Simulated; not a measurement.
MoPd (P-6m2); total moment held at 0.4 μB.

```yaml
crystal:
  lattice:
    - [2.79390, 0.00000, 0.00000]
    - [-1.39695, 2.41958, 0.00000]
    - [0.00000, 0.00000, 4.56637]
  atoms:
    - { symbol: Mo, position: [0.66667, 0.33333, 0.50000] }
    - { symbol: Pd, position: [0.33333, 0.66667, 0.00000] }
```

The source of the geometry is a structure from the Materials Project; atoms and cell stay fixed.

Settings: PBE, 13×13×7 k mesh, Fermi–Dirac smearing of 0.05 eV. PAW means the program on its default frozen-core files. Site moments are integrated in spheres about the atoms. Start moments (μB): Mo1 0.2, Pd2 0.2.

The self-consistent cycle went as follows.

```json
{"iteration": "1", "Harris–Foulkes energy less the last (meV)": "-4302.413", "density residual (eV)": "4.4e+01", "M (μB)": "0.4000", "∫|m| (μB)": "0.4000"}
{"iteration": "2", "Harris–Foulkes energy less the last (meV)": "-561.472", "density residual (eV)": "1.8e+00", "M (μB)": "0.4000", "∫|m| (μB)": "0.4000"}
{"iteration": "3", "Harris–Foulkes energy less the last (meV)": "-100.867", "density residual (eV)": "4.3e-01", "M (μB)": "0.4000", "∫|m| (μB)": "0.4000"}
{"iteration": "4", "Harris–Foulkes energy less the last (meV)": "0.877", "density residual (eV)": "4.6e-02", "M (μB)": "0.4000", "∫|m| (μB)": "0.4000"}
{"iteration": "5", "Harris–Foulkes energy less the last (meV)": "0.733", "density residual (eV)": "2.6e-03", "M (μB)": "0.4000", "∫|m| (μB)": "0.4000"}
{"iteration": "6", "Harris–Foulkes energy less the last (meV)": "0.050", "density residual (eV)": "6.5e-05", "M (μB)": "0.4000", "∫|m| (μB)": "0.4000"}
{"iteration": "7", "Harris–Foulkes energy less the last (meV)": "0.003", "density residual (eV)": "1.9e-05", "M (μB)": "0.4000", "∫|m| (μB)": "0.4000"}
{"iteration": "8", "Harris–Foulkes energy less the last (meV)": "-0.001", "density residual (eV)": "6.8e-06", "M (μB)": "0.4000", "∫|m| (μB)": "0.4000"}
{"iteration": "9", "Harris–Foulkes energy less the last (meV)": "0.000", "density residual (eV)": "1.2e-06", "M (μB)": "0.4000", "∫|m| (μB)": "0.4000"}
{"iteration": "10", "Harris–Foulkes energy less the last (meV)": "0.000", "density residual (eV)": "1.6e-07", "M (μB)": "0.4000", "∫|m| (μB)": "0.4000"}
{"iteration": "11", "Harris–Foulkes energy less the last (meV)": "0.000", "density residual (eV)": "1.7e-08", "M (μB)": "0.4000", "∫|m| (μB)": "0.4000"}
{"iteration": "12", "Harris–Foulkes energy less the last (meV)": "0.000", "density residual (eV)": "7.5e-11", "M (μB)": "0.4000", "∫|m| (μB)": "0.4000"}
```

Site moments (μB): Mo1 0.23, Pd2 0.09. Cell moment 0.40 μB.

The runs typed with the search for lower states off end where their start leads. These are results for the start and cell typed. The real compound can order otherwise, in a larger cell, or not at all, since semilocal functionals at zero temperature often overstate magnetism.

Timing: the run behind this (2 atoms in its input) took 14 s of wall time on one thread of Arm Neoverse V1, with a peak memory of 0.37 GiB. Launch command: `dft run input.yaml --threads 1 --pin off --max-ram 3072MiB --backend cpu --events-out ev --progress --plain --runs-dir out`. The host was shared, and the program was a development build.
